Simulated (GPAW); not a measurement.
Crystal: Al.

```xyz
1
Lattice="2.8392 0.0000 0.0000 1.4419 2.4465 0.0000 1.3376 0.8671 2.3852" Properties=species:S:1:pos:R:3 pbc="T T T"
Al    0.0000    0.0000    0.0000
```

The cell isn't the ideal one: cell sheared at random, sigma 0.03, atoms nudged by 0.01 Å.

| Property | Result |
| --- | --- |
| Program | GPAW 26.7.0 |
| Task | relaxation of cell and atoms |
| Functional | rSCAN |
| Dispersion | D3(BJ) |
| Potentials or basis | GPAW PAW data sets (gpaw-data 1.2.1) |
| Cutoff | 600 eV |
| Basis | pw |
| k mesh | 8 × 8 × 8 |
| Occupations | fermi-dirac, width 0.05 eV |
| Spin | no spin polarisation |

At the start: pressure -4.5 GPa; volume 16.57 Å³/atom.

**Question.** How do energy, volume and symmetry change on relaxing?

**Answer.** Over 14 steps the energy falls by 20.0 meV/atom and the volume is 15.69 Å³/atom (-5.3 %); space group R-3m (No. 166, to 0.05 Å).

The path:
| step | energy change (eV) | largest force (eV/Å) | pressure (GPa) | volume (Å³) |
| --- | --- | --- | --- | --- |
| 1 | 0.0000 | 0.0000 | -4.46 | 16.57 |
| 2 | -0.0092 | 0.0000 | -2.93 | 16.24 |
| 3 | -0.0161 | 0.0000 | 0.40 | 15.63 |
| 4 | -0.0166 | 0.0000 | 0.30 | 15.65 |
| 5 | 0.2860 | 0.0000 | 1.72 | 17.33 |
| 6 | -0.0181 | 0.0000 | -1.07 | 15.87 |
| 7 | -0.0171 | 0.0000 | 0.47 | 15.62 |
| 8 | -0.0187 | 0.0000 | -0.36 | 15.74 |
| 9 | -0.0188 | 0.0000 | -0.43 | 15.76 |
| 10 | -0.0189 | 0.0000 | -0.47 | 15.76 |
| 11 | -0.0193 | 0.0000 | -0.50 | 15.76 |
| 12 | -0.0197 | 0.0000 | -0.40 | 15.75 |
| 13 | -0.0200 | 0.0000 | -0.13 | 15.71 |
| 14 | -0.0200 | 0.0000 | -0.01 | 15.69 |

Final structure:
```xyz
1
Lattice="2.7727 -0.0117 0.0487 1.3982 2.3957 -0.0007 1.3487 0.8177 2.3705" Properties=species:S:1:pos:R:3 pbc="T T T"
Al    0.0000    0.0000    0.0000
```

Caveat: the real-space grid changes only in steps as the cell moves; the PAW data sets were made with another functional, which shifts forces and pressure a little; pairwise dispersion overbinds metals, which lowers pressure and volume.

Run time: the rSCAN+D3(BJ) cell relaxation behind this took 7.3 min of wall time on one thread of Intel Xeon 6975P-C (Granite Rapids). The host was shared with other jobs, which can slow a run.
